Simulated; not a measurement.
These are results of DFT PBE, scalar-relativistic, plane waves, PAW, not measurements. All cells share a 420 eV cutoff and Γ-centred k meshes spaced about 0.3 Å⁻¹ or finer (0.25 for metals, 2π included). No spin polarisation. Cell and atoms relax within the symmetry of the start, first on a coarse mesh.

One candidate of a structure search for YbB₆ was built on the sites of a database cell of WCl6 (R-3), with a guessed size:

```
CELL_PARAMETERS angstrom
2.18114 1.25928 3.98394
-2.18114 1.25928 3.98394
0.00000 -2.51856 3.98394
ATOMIC_POSITIONS crystal
Yb 0.00000 0.00000 0.00000
B 0.37500 0.08000 0.78500
B 0.78500 0.37500 0.08000
B 0.08000 0.78500 0.37500
B 0.62500 0.92000 0.21500
B 0.21500 0.62500 0.92000
B 0.92000 0.21500 0.62500
```

Question: What does it relax into?

Answer: It goes from R-3 at 9.4 Å³/atom to R-3 at 11.1 Å³/atom. Conventional cell: a = 4.434 Å, c = 13.632 Å. Around Yb lie 12 B at 2.67–2.83 Å and 6 B at 3.28 Å; B has 5 B at 1.70–1.76 Å, 2 Yb at 2.67–2.83 Å and 5 B at 2.85–2.96 Å.

```cif
data_structure
_symmetry_space_group_name_H-M 'P 1'
_symmetry_Int_Tables_number 1
_cell_length_a 5.2154
_cell_length_b 5.2154
_cell_length_c 5.2154
_cell_angle_alpha 50.312
_cell_angle_beta 50.312
_cell_angle_gamma 50.312
_cell_volume 77.37
loop_
_atom_site_label
_atom_site_type_symbol
_atom_site_fract_x
_atom_site_fract_y
_atom_site_fract_z
_atom_site_occupancy
Yb1 Yb 0.00000 0.00000 0.00000 1
B1 B 0.23563 0.93554 0.37494 1
B2 B 0.93554 0.37494 0.23563 1
B3 B 0.37494 0.23563 0.93554 1
B4 B 0.76437 0.06446 0.62506 1
B5 B 0.06446 0.62506 0.76437 1
B6 B 0.62506 0.76437 0.06446 1
```

Question: How far does this end lie above the lowest YbB₆ cell of the search, and what is that cell?

Answer: It lies 0.51 eV/atom above the lowest cell, into which a cell as deposited in COD also relaxes. Space group Pm-3m (No. 221), cubic, a = 4.123 Å. Yb has 24 B at 3.03 Å; around B lie 5 B at 1.65–1.75 Å, 1 B at 2.47 Å and 4 Yb at 3.03 Å. Counting B atoms around Yb (those within 1.25 times the shortest such distance or 1.15 times the sum of covalent radii; a plus sign parts nearer from farther groups), the guess's end has Yb 12+6 and the lowest cell has Yb 24. The guess's end holds B–B nets (shortest 1.70 Å); the lowest cell holds B–B bonds in all directions (shortest 1.65 Å). The lowest cell has 10.0 Å³/atom and no gap over mesh and band path; the guess's end has none either.

The 4f shell of Yb is treated without a Hubbard U. Trial moments fell under 0.15 μB along the way in R-3; another start might hold them. The guess's end is held by its symmetry and can be a saddle point. Forms with larger cells weren't tried and may lie lower. Bands overlap only slightly here, and a semilocal functional can close a small real gap. Some candidate types were left out of the draw beforehand, so a known form may be missing.

Wall time of the runs with 7 atoms in the input, where recorded: PBE cell relaxation (5 runs), 45 s to 8.5 min each; PBE single point, 61 s. They ran on one thread of Arm Neoverse N1. Launch command: `dft run input.yaml --threads 1 --pin off --max-ram 2560MiB --backend cpu --events-out ev --progress --plain --runs-dir out`. The times give a sense of scale, and aren't a controlled comparison. The hosts were shared, and the program was a development build.
